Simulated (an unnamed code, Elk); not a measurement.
Ni: levels along high-symmetry lines

```xyz
1
Lattice="0.0000 1.7679 1.7679 1.7679 0.0000 1.7679 1.7679 1.7679 0.0000" Properties=species:S:1:pos:R:3 pbc="T T T"
Ni    0.0000    0.0000    0.0000
```

The geometry is COD entry 2100640, unchecked; take it as a test cell.

Runs of this kind can end on a higher state of the open shell or of the magnetic order, so this needn't be the ground state of the method.

All numbers below come from DFT, TB-mBJ exchange potential with LDA correlation, all-electron APW+lo, Dirac cores, scalar-relativistic bands (Elk 11.2.3 with local patches).

Sampling and basis: a Γ-centred 14×14×14 k mesh, Fermi–Dirac smearing of 0.0272 eV, R·Kmax = 8 on the mean sphere radius, lmax = 10, spin-polarised from start moments Ni up, ending with a cell moment of 0.73 μB; the unnamed code's LAPW agrees with Elk's plain run of this crystal in finding no gap and within 0.2 μB a magnetic atom in the moment (where the two part, Elk's levels and gaps are left out).

Points in fractions of the reciprocal vectors of this cell: Γ (0, 0, 0), X (0.5, 0, 0.5), U (0.625, 0.25, 0.625), K (0.375, 0.375, 0.75), L (0.5, 0.5, 0.5), W (0.5, 0.25, 0.75). The path joins them by straight lines in the order Γ–X–U–K–Γ–L–W–X; legs that retrace an earlier one aren't tabulated. Energies are in eV from the Fermi level.

Q: List the spin-down levels at Γ between -8 and 6 eV.

A: -1.45 (×3), -1.38 (×2).

Q: List the spin-down levels at L between -8 and 6 eV.

A: -4.33, -2.21 (×2), -0.56, 0.11 (×2).

Q: List the spin-up levels at X between -8 and 6 eV.

A: -4.88, -4.64, -1.38 (×2), -1.30, 3.18.

Q: What is the band gap?

A: none: bands cross the Fermi level, a metal.

Wall-clock times: unnamed code, 67 s on one thread (processor not recorded). Some hosts were shared with other jobs. The unnamed code was a development build.
